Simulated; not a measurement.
Crystal: CaF2.

```
Ca F
1.0
     3.74957    0.00000    0.00000
     0.00000    3.74957    0.00000
     0.00000    0.00000    3.02289
Ca F
1 2
Direct
  0.00000 0.00000 0.50000
  0.50000 0.00000 0.00000
  0.00000 0.50000 0.00000
```

The cell comes from a database or a generator and needn't be the stable form of this composition.

Base run:

* Program: an electronic-structure code
* Functional: HF
* Potentials or basis: built-in PAW
* Cutoff: 420 eV (not typed: the program's choice for these potentials)
* k mesh: 4 × 4 × 5
* Occupations: fermi-dirac, width 0.05 eV
* Spin: no spin polarisation

Its results: band gap on the k mesh 17.51 eV, indirect (least direct gap 18.06 eV); pressure 0.0 GPa.

Q: After a change of settings the same cell gave: band gap on the k mesh 7.48 eV, indirect (least direct gap 8.05 eV); pressure -2.1 GPa. Which change was it?
A. functional from HF to B3LYP
B. functional from HF to HSE06
C. functional from HF to HSEsol
D. functional from HF to PBEsol0

A: B.

Caveats: the PAW data sets come from PBE, with cores solved anew for the run's functional, which leaves a small shift of forces and pressure; the thresholds are loose for stress.

Time and hardware: 10 timed runs behind this (inputs of 3 atoms) took 16 to 32 s of wall time each (median 22 s), on one NVIDIA H100 GPU, with 2 threads of AMD EPYC 7R13 (Zen 3). Among them: B3LYP band structure, 20 s; HF band structure, 32 s. Each time covers all that its run computed. The hosts were shared, and the program was a development build.
